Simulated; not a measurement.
Ag$_{3}$Sb, DFT, PBE, all-electron PAW with datasets made for the crystal, scalar-relativistic, run on 1 thread of Arm Neoverse V1 on a shared host.

The geometry is COD entry 1011092, unchecked; take it as a test cell. It is an old determination, and later ones may differ.

Command: `dft run input.yaml --threads 1 --pin off --max-ram 3072MiB --backend cpu --events-out ev --progress --plain --runs-dir out`

```yaml
crystal:
  lattice:
    - [2.99, 0.0, 0.0]
    - [0.0, 4.82, 0.0]
    - [0.0, 0.0, 5.225]
  atoms:
    - { symbol: Ag, position: [0.5, 0.0, 0.5] }
    - { symbol: Ag, position: [0.0, 0.5, 0.35] }
    - { symbol: Ag, position: [0.5, 0.5, 0.83] }
    - { symbol: Sb, position: [0.0, 0.0, 0.0] }
kpoints:
  mp_grid: { grid: [14, 9, 8] }
  band_path:
    path:
      - [0.0, 0.0, 0.0]
      - [0.5, 0.0, 0.0]
      - [0.5, 0.5, 0.0]
      - [0.0, 0.5, 0.0]
      - [0.0, 0.0, 0.0]
      - [0.0, 0.0, 0.5]
      - [0.5, 0.0, 0.5]
      - [0.5, 0.5, 0.5]
      - [0.0, 0.5, 0.5]
    npoints: 8
scf:
  occupations: { method: fermi_dirac, width: 0.05 }
hamiltonian:
  xc: pbe
  pseudopotentials: { kind: all_electron, datasets: crystal }
output:
  forces: true
  stress: true
  eigenvalues: true
  efg: { contact_densities: true }
```

(1) How large is the problem that the program sets up?

(2) Estimate the wall time.

(3) And the same cell and mesh by full-potential LAPW, asked for forces, stress, eigenvalues, populations, dos and the same band path, on the same hardware?

(4) And the same cell and mesh by PAW (frozen-core files), asked for forces, stress, eigenvalues, efg, populations, bader, dos, write_density, write_potential, elf and the same band path, on the same hardware?

## Answers

(1) 200 irreducible k-points, 715 plane waves at Γ, 24 bands.

(2) 110 s of wall time for 10 SCF iterations. Times on shared machines scatter by tens of per cent.

(3) 8 min.

(4) 110 s.
